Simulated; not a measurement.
A plane-wave DFT run (scalar-relativistic PAW potentials unless the input names others): input and command.

```yaml
crystal:
  lattice:
    - [2.8912858, 0.0, 0.0]
    - [0.0, 2.8912858, 0.0]
    - [0.0, 0.0, 2.8912858]
  atoms:
    - { symbol: Ti, position: [0.5, 0.5, 0.0] }
    - { symbol: Ti, position: [0.5, 0.0, 0.5] }
    - { symbol: Ti, position: [0.0, 0.5, 0.5] }
    - { symbol: Al, position: [0.0, 0.0, 0.0] }
    - { symbol: C, position: [0.5, 0.5, 0.5] }
basis:
  ecutwfc: 420
kpoints:
  mp_grid: { grid: [8, 8, 8] }
hamiltonian:
  xc: pbe
  dispersion: d3bj
scf:
  occupations: { method: gaussian, width: 0.1 }
  max_iter: 50
output:
  forces: true
  eigenvalues: true
  stress: true
```

```bash
dft run input.yaml --threads 1 --pin off --max-ram 2560MiB --backend cpu --events-out ev --progress --plain --runs-dir out
```

Abridged log:
```
Basis set: ecut = 420 eV, 461 PW (Γ), exchange–correlation on 40×40×40 points (8 copies of the dense FFT grid, shifted against one another)
Bands: 27, of which v1, the nominal top of the filled ones, is band 22 counted from 1 (21 counted from 0)
Symmetry: 48 space group operations
k-points: 35 of 512
SCF iter   1: F=—  HF=-8256.192071 eV  |F-HF|=—  |Δ(HF+E_count)|=         —  Δρ=5.57e-1  dr2=1.09e2  ethr=1.77e-3  ⟨swp⟩=8.4  Hψ=5874  notcnv=0
SCF iter   2: F=—  HF=-8224.988087 eV  |F-HF|=—  |Δ(HF+E_count)|=    3.12e1  Δρ=2.36e-1  dr2=1.19e1  ethr=1.77e-3  ⟨swp⟩=5.1  Hψ=3346  notcnv=0  defer=26
SCF iter   3: F=—  HF=-8222.364157 eV  |F-HF|=—  |Δ(HF+E_count)|=    2.62e0  Δρ=1.06e-1  dr2=3.23e0  ethr=1.77e-3  ⟨swp⟩=5.1  Hψ=2939  notcnv=0  defer=36
SCF iter   4: F=—  HF=-8221.516483 eV  |F-HF|=—  |Δ(HF+E_count)|=   8.48e-1  Δρ=3.09e-2  dr2=2.32e-1  ethr=1.77e-3  ⟨swp⟩=4.1  Hψ=2412  notcnv=0  defer=39
SCF iter   5: F=—  HF=-8221.438150 eV  |F-HF|=—  |Δ(HF+E_count)|=   7.83e-2  Δρ=8.37e-3  dr2=1.57e-2  ethr=5.40e-4  ⟨swp⟩=2.9  Hψ=1624  notcnv=0  defer=36
SCF iter   6: F=—  HF=-8221.433365 eV  |F-HF|=—  |Δ(HF+E_count)|=   4.78e-3  Δρ=1.16e-3  dr2=2.52e-4  ethr=3.65e-5  ⟨swp⟩=3.3  Hψ=1826  notcnv=0  defer=34
SCF iter   7: F=—  HF=-8221.433302 eV  |F-HF|=—  |Δ(HF+E_count)|=   6.28e-5  Δρ=1.38e-4  dr2=2.81e-6  ethr=5.87e-7  ⟨swp⟩=2.9  Hψ=1720  notcnv=0  defer=33
SCF iter   8: F=—  HF=-8221.433396 eV  |F-HF|=—  |Δ(HF+E_count)|=   9.31e-5  Δρ=1.41e-5  dr2=1.85e-8  ethr=2.33e-10  ⟨swp⟩=11.8  Hψ=6981  notcnv=0
SCF iter   9: F=-8221.433396 eV  HF=-8221.433396 eV  |F-HF|=7.28e-12  |Δ(HF+E_count)|=   5.37e-9  Δρ=9.10e-7  dr2=4.51e-11  ethr=4.31e-11  ⟨swp⟩=2.9  Hψ=3355  notcnv=0
SCF 1 converged in 9 iterations: F = -8221.433396 eV  dr2 = 4.51e-11
SCF converged after 9 iterations
Free energy (F): -8221.433396 eV
Harris-Foulkes:  -8221.433396 eV  (|F-HF|=7.28e-12)
Internal energy: -8221.426015 eV  (E = F + TS)
E sigma→0 (E₀):  -8221.429705 eV
Entropy (-TS):   -0.007380 eV (-1.476 meV/atom)
Fermi energy:    38.240121 eV
  E_disp       = -7.233533  (pairwise vdW)
--- Forces (eV/Å), atoms counted from 1 ---
  atom   1  Ti     0.00000000     0.00000000     0.00000000
  atom   2  Ti     0.00000000     0.00000000     0.00000000
  atom   3  Ti     0.00000000     0.00000000     0.00000000
  atom   4  Al     0.00000000     0.00000000     0.00000000
  atom   5  C      0.00000000     0.00000000     0.00000000
--- Stress (GPa, compression-positive) ---
     1019.181065       0.000000       0.000000
        0.000000    1019.181065       0.000000
        0.000000       0.000000    1019.181065
  P = ⅓ Tr σ = 1019.1811 GPa (10191.811 kbar)
```

The run was meant for a cell not far from equilibrium. What is wrong with this input?

The fault is a lattice far too small (lattice vectors times 0.700). Setting it back cures it. The run converged all the same, with an energy at zero smearing 14.3 eV/atom above the reference's, pressure 1019.18 GPa, largest force 0.000 eV/Å, no gap on the mesh, so convergence alone doesn't show that an input is right. A reference run of the cell with lattice vectors 4.1304 0.0000 0.0000; 0.0000 4.1304 0.0000; 0.0000 0.0000 4.1304 Å and the atoms in their places converged, and the end of its own relaxation has pressure -0.02 GPa, largest force 0.000 eV/Å, no gap on the mesh.

Time: 1.4 s on 1 thread of Intel(R) Xeon(R) 6975P-C (Granite Rapids), on a shared host, peak memory 0.34 GiB.